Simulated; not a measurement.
An input and the part of its output that reports the observables at the nuclei.

The start is a COD entry.

```yaml
crystal:
  lattice:
    - [0.0, 2.7475, 3.04]
    - [2.59, 0.0, 3.04]
    - [2.59, 2.7475, 0.0]
  atoms:
    - { symbol: Tl, position: [0.0, 0.0, 0.0] }
    - { symbol: F, position: [0.5, 0.5, 0.5] }
kpoints:
  mp_grid: { grid: [6, 6, 6] }
scf:
  occupations: { method: fermi_dirac, width: 0.02 }
hamiltonian:
  xc: pbe
  pseudopotentials: { kind: paw }
output:
  forces: true
  stress: true
  populations: true
  efg: { contact_densities: true }
relax:
  f_tol: 0.02
  max_steps: 60
```

```sh
dft run input.yaml --threads 1 --pin off --max-ram 3072MiB --backend cpu --events-out ev --progress --plain --runs-dir out
```

The run relaxes the ions first, and the block belongs to the relaxed positions.

Of the output, the block on the nuclei alone is shown; the set-up, the SCF iterations, energies, forces and stress are cut.

```
--- PAW observables at the nuclei: V_zz in 10²¹ V/m², potentials from the cell's mean, atoms counted from 1 ---
  atom   1  Tl V_zz =   +14.691368   η = 0.9453   by run symmetry: allowed
            electrostatic potential = -17131.377410 V   contact ρ = 15284056.322262 e/Å³
  atom   2  F  V_zz =    -0.161950   η = 0.2478   by run symmetry: allowed
            electrostatic potential = -741.405347 V   contact ρ = 3129.422852 e/Å³
```

The relaxation (1 step) took 3.7 s of wall time (3.7 s of CPU time) and 0.37 GiB at its peak, on 1 thread of Arm Neoverse V1 (aarch64; 8 cores open to the job, memory cap 3.0 GiB, no GPU), a shared host with a load of 0.4 a core.

At this cell the principal stresses reach 8 GPa in size with PBE, which can matter for small gradients. Spin–orbit coupling is left out, which by the program's warning shifts gradients at and beside Tl by some per cent, and by up to a factor of two.
